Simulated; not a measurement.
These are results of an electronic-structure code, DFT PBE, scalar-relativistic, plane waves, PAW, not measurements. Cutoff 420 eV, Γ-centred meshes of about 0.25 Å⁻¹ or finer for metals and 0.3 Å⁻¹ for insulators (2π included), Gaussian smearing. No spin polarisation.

These are static total energies at zero pressure.

Two forms of BaNaH3Pd were relaxed alike.

1. Space group Cmcm (No. 63), orthorhombic, a = 3.810 Å, b = 11.565 Å, c = 9.115 Å. Na is surrounded by 2 H at 2.28 Å, 4 H at 2.73 Å, 4 Pd at 3.05 Å, 2 Na at 3.81 Å and 6 Ba at 3.92–3.94 Å; Ba has 4 H at 2.79 Å, 5 H at 3.13–3.26 Å, 3 Pd at 3.15–3.27 Å, 2 Ba at 3.81 Å and 6 Na at 3.92–3.94 Å; H on a site of symmetry m has 1 Pd at 1.82 Å, 2 Na at 2.73 Å, 2 Ba at 2.79 Å, 3 H at 2.92–2.94 Å and 1 Ba at 3.20 Å; around H on a site of symmetry m2m lie 2 Pd at 2.00 Å, 2 Na at 2.28 Å, 4 H at 2.94 Å and 3 Ba at 3.13–3.26 Å; Pd is surrounded by 2 H at 1.82 Å, 2 H at 2.00 Å, 4 Na at 3.05 Å and 3 Ba at 3.15–3.27 Å.

2. Space group P4mm (No. 99), tetragonal, a = 4.063 Å, c = 5.975 Å. Na has 4 H at 2.15 Å, 1 H at 2.31 Å, 4 Pd at 2.94 Å, 1 H at 3.67 Å and 4 Ba at 3.84 Å; Ba has 1 Pd at 2.82 Å, 4 H at 2.88 Å, 1 Pd at 3.16 Å, 4 H at 3.39 Å, 4 H at 3.84 Å and 4 Na at 3.84 Å; around H on a site of symmetry 2mm lie 2 Pd at 2.03 Å, 2 Na at 2.15 Å, 4 H at 2.87 Å and 2 Ba at 3.39 Å; around H on a site of symmetry 4mm lie 1 Na at 2.31 Å and 4 Ba at 2.88 Å; around Pd lie 4 H at 2.03 Å, 1 Ba at 2.82 Å, 4 Na at 2.94 Å and 1 Ba at 3.16 Å.

Task: Which is lower in energy, and by how much?

Result: Cell 1 is lower, by 107 meV/atom. Cell 1 has space group Cmcm (No. 63), 16.7 Å³/atom and a gap of 0.98 eV on its mesh; cell 2 has space group P4mm (No. 99), 16.4 Å³/atom and no gap. Counting H atoms around Ba, Na and Pd (those within 1.25 times the shortest such distance or 1.15 times the sum of covalent radii, 1.27 where that leaves under three; a plus sign parts nearer from farther groups), cell 1 has Ba 4+5, Na 2+4, Pd 2+2 and cell 2 has Ba 4+4, Na 5, Pd 4. Both come from trial cells of a structure search. A measured cell (COD), relaxed alike to P6_3/mmc, lies 112 meV/atom below the lower of the two.

Kohn–Sham gaps at this level usually fall short of measured ones. With hydrogen, zero-point motion can shift such differences by 10 meV/atom or more. Trial moments fell under 0.15 μB along the way in P4mm; another start might hold them. With atoms moved at random, cell 1 went lower on a coarse mesh, which no converged run confirmed. Other cells relaxed within their symmetry can be saddle points.

Wall times, where recorded: PBE single point (6 atoms), 17 s; PBE cell relaxation (3 runs, 6 to 12 atoms), 33 s to 4.3 min each. They ran on one thread of Intel Xeon Platinum 8488C (Sapphire Rapids). Launch command: `dft run input.yaml --threads 1 --pin off --max-ram 2560MiB --backend cpu --events-out ev --progress --plain --runs-dir out`. This isn't a like-for-like benchmark. The hosts were shared, and the program was a development build.
